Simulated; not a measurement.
A plane-wave DFT run (scalar-relativistic PAW potentials unless the input names others): input and command.

```yaml
crystal:
  lattice:
    - [0.0, 3.2391, 3.2391]
    - [3.2391, 0.0, 3.2391]
    - [3.2391, 3.2391, 0.0]
  atoms:
    - { symbol: In, position: [0.0, 0.0, 0.0] }
    - { symbol: Sb, position: [0.25, 0.25, 0.25] }
basis:
  ecutwfc: 420
kpoints:
  mp_grid: { grid: [12, 12, 12] }
hamiltonian:
  xc: pbe
scf:
  occupations: { method: gaussian, width: 0.1 }
  max_iter: 5
output:
  forces: true
  eigenvalues: true
  stress: true
```

```bash
dft run input.yaml --threads 1 --pin off --max-ram 2560MiB --backend cpu --events-out ev --progress --plain --runs-dir out
```

Abridged log:
```
Basis set: ecut = 420 eV, 1363 PW (Γ), exchange–correlation on 64×64×64 points (8 copies of the dense FFT grid, shifted against one another)
Bands: 18, of which v1, the nominal top of the filled ones, is band 14 counted from 1 (13 counted from 0)
Symmetry: 24 space group operations
k-points: 72 of 1728 (time reversal used)
SCF iter   1: F=—  HF=-12082.544706 eV  |F-HF|=—  |Δ(HF+E_count)|=         —  Δρ=1.88e-3  dr2=5.83e-3  ethr=1.77e-3  ⟨swp⟩=6.0  Hψ=6700  notcnv=0
SCF iter   2: F=—  HF=-12082.541651 eV  |F-HF|=—  |Δ(HF+E_count)|=   3.05e-3  Δρ=8.91e-4  dr2=5.91e-4  ethr=2.08e-5  ⟨swp⟩=2.0  Hψ=2531  notcnv=0
SCF iter   3: F=—  HF=-12082.541667 eV  |F-HF|=—  |Δ(HF+E_count)|=   1.57e-5  Δρ=2.56e-4  dr2=6.40e-5  ethr=2.11e-6  ⟨swp⟩=3.5  Hψ=7285  notcnv=0
SCF iter   4: F=—  HF=-12082.541748 eV  |F-HF|=—  |Δ(HF+E_count)|=   8.16e-5  Δρ=1.26e-4  dr2=1.77e-5  ethr=2.29e-7  ⟨swp⟩=2.3  Hψ=4551  notcnv=0
SCF iter   5: F=—  HF=-12082.541771 eV  |F-HF|=—  |Δ(HF+E_count)|=   2.32e-5  Δρ=2.76e-5  dr2=7.55e-7  ethr=6.33e-8  ⟨swp⟩=2.2  Hψ=4347  notcnv=0
```

Q: What should be changed?

A: The fault is too few SCF iterations (scf.max_iter: not typed → 5, the first being the value of the sound run). Setting it back cures it. The log, from which this was withheld above, says: «Error: did not converge after 5 iterations: dr2 = 7.55e-7 (threshold 1.00e-7), under the density mixer `msr1`, which `scf.mixing.algorithm: auto` chose by the deck's other keys (type `scf.mixing.algorithm: msr1` to keep it); raise `scf.max_iter`, which need not help a stalled SCF, or adjust the mixing (`scf.mixing`) or, under a smearing, its width (`scf.occupations.width` …» The run stopped without converging. A reference run from the same start on usual settings converged with pressure 3.14 GPa, largest force 0.000 eV/Å, no gap on the mesh.

The run took 8.9 s on 1 thread of Arm Neoverse V1, with other jobs on the host, peak memory 0.36 GiB.